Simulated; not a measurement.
Crystal: KF (Carobbiite).

```
K F
1.0
     0.00000    2.67185    2.67185
     2.67185    0.00000    2.67185
     2.67185    2.67185    0.00000
K F
1 1
Direct
  0.00000 0.00000 0.00000
  0.50000 0.50000 0.50000
```

Base run:

| Item | Value |
| --- | --- |
| Program | unnamed code |
| Functional | PBEsol |
| Potentials or basis | all-electron LAPW, scalar-relativistic |
| Cutoff | 203 eV (chosen from the basis error) |
| Basis error allowed | 0.001 eV/atom |
| k mesh | 9 × 9 × 9 |
| Occupations | fermi-dirac, width 0.05 eV |
| Spin | no spin polarisation |

Its results: band gap on the k mesh 6.04 eV, direct; pressure -0.7 GPa.

Task: The run is repeated on the same cell with these changes: functional from PBEsol to r2SCAN. What comes out?

Result: Band gap on the k mesh 6.83 eV, direct; pressure -0.5 GPa.

r2SCAN gives the wider gap, since meta-GGAs in the generalised Kohn-Sham scheme recover part of the derivative discontinuity.

Caveats: an odd mesh through Γ misses points on the zone boundary, where band edges often lie (some runs).

Wall time of the runs with 2 atoms in the input: PBEsol single point, 6 s; r2SCAN band structure, 11 s. They ran on one thread of Arm Neoverse V1. This isn't a like-for-like benchmark. The hosts were shared, and the program was a development build.
